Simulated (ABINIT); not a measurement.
SnAu (Yuanjiangite):

```
Au Sn
1.0
     4.31400    0.00000    0.00000
    -2.15700    3.73603    0.00000
     0.00000    0.00000    5.51200
Au Sn
2 2
Direct
  0.00000 0.00000 0.50000
  0.00000 0.00000 0.00000
  0.66667 0.33333 0.75000
  0.33333 0.66667 0.25000
```

Base run:

- Program: ABINIT 10.8.3 (patched build)
- Functional: LDA
- Potentials or basis: JTH PAW LDA v2.0
- Cutoff: 680 eV
- k mesh: 6 × 6 × 4
- Occupations: fermi-dirac, width 0.05 eV
- Spin: no spin polarisation

Its results: band gap on the k mesh none (metal or under the smearing width); pressure -1.3 GPa.

Problem. The run is repeated on the same cell with these changes: potentials or basis from JTH PAW LDA v2.0 to JTH PAW LDA v2.0 sp; k mesh from 6 × 6 × 4 to 7 × 7 × 5; valence electrons from 50 to 30. What comes out?

Solution. Band gap on the k mesh none (metal or under the smearing width); pressure -0.8 GPa.

Caveats: this set keeps more shells in the core, which shifts pressures and gaps (some runs).

Not every run made on this cell is shown here.

Wall time of the runs with 4 atoms in the input: LDA single point, 4 min; LDA band structure, 6.9 min. They ran on one thread of Arm Neoverse V1. Launch command: `abinit run.abi > log 2>&1`. This isn't a like-for-like benchmark. The hosts were shared, so the times are rough.
